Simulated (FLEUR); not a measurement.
# Sn: equation of state with LDA

Sn:

```
Sn
1.0
    -1.72654    1.77555    2.33834
     1.72654   -1.77555    2.33834
     1.72654    1.77555   -2.33834
Sn
1
Direct
  0.00000 0.00000 0.00000
```

This isn't the form of Sn at room conditions, which is tetragonal (white tin).

```
Program             : FLEUR MaX-R8.1 (later development tree)
Task                : equation of state
Functional          : LDA
Potentials or basis : all-electron
Basis               : FLAPW
Kmax                : 4.1 1/bohr
k mesh              : 11 × 11 × 11
Occupations         : fermi-dirac, width 0.05 eV
Spin                : no spin polarisation
```

```
Equilibrium volume                        : 25.90 Å³/atom (rough: see the caveat)
Bulk modulus at fixed shape and positions : 60 GPa (rough)
```

Energy against volume, from the lowest point:
```
volume (Å³/atom)  energy (meV/atom)
          26.953               0.00
          27.526               9.61
          28.673              38.46
          29.820              77.67
          30.394             100.39
```

Caveat: the minimum lies near or beyond the end of the volumes run; the cell was scaled at fixed shape and fractional positions, which overstates the stiffness of a crystal with free parameters, most of all of layers and chains.
